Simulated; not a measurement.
## One structure, 3 elements: AlP, GaP, InP

Plane-wave DFT with scalar-relativistic PAW potentials, cutoff 500 eV, Γ-centred meshes chosen by cell and gap, Gaussian smearing with energies taken to zero width. Every cell was relaxed (cell and atoms) in a run of its own, within the symmetry of its start. Functional: r2SCAN.

All members share space group P6_3mc and the same sites; only the element on one set of sites changes (Al, Ga, In). Members needn't be the stable form of their composition. Energies over the elements, where given, are against the elements' standard states in the same functional (H₂, N₂, O₂ and halogens uncorrected, Hg as a solid). The first member:

Space group P6_3mc (No. 186). a = 3.866 Å, b = 3.866 Å, c = 6.351 Å, α = 90.00°, β = 90.00°, γ = 120.00°
| atom | site | symmetry | x | y | z |
| --- | --- | --- | --- | --- | --- |
| Al | 2b | 3m. | 0.6667 | 0.3333 | 0.5002 |
| P | 2b | 3m. | 0.6667 | 0.3333 | 0.8748 |

**Question.** How do size, gap and binding change down the group?

**Answer.**
| compound | V (Å³/atom) | a (Å) | c (Å) | gap on mesh (eV) | energy over elements (eV/atom) |
| --- | --- | --- | --- | --- | --- |
| AlP | 20.56 | 3.866 | 6.351 | 2.30 | -0.740 |
| GaP | 20.25 | 3.842 | 6.337 | 1.74 | -0.517 |
| InP | 25.77 | 4.170 | 6.844 | 1.10 | -0.373 |

Over the series the volume has no steady trend down the group (least for Ga); the gap narrows; binding against the elements weakens. Ga is no larger than Al here (20.25 against 20.56 Å³/atom), as one expects from the filled 3d shell's poor screening.

Time and hardware: 7 timed runs behind this needed 4.1 s to 4.1 min of wall time each (median 36 s), on one thread of various Arm Neoverse and Intel Xeon processors (where recorded). Launch command of the longest: `dft run input.yaml --threads 1 --pin off --max-ram 2560MiB --backend cpu --events-out ev --progress --plain --runs-dir out`. Some hosts were shared, and the program was a development build.
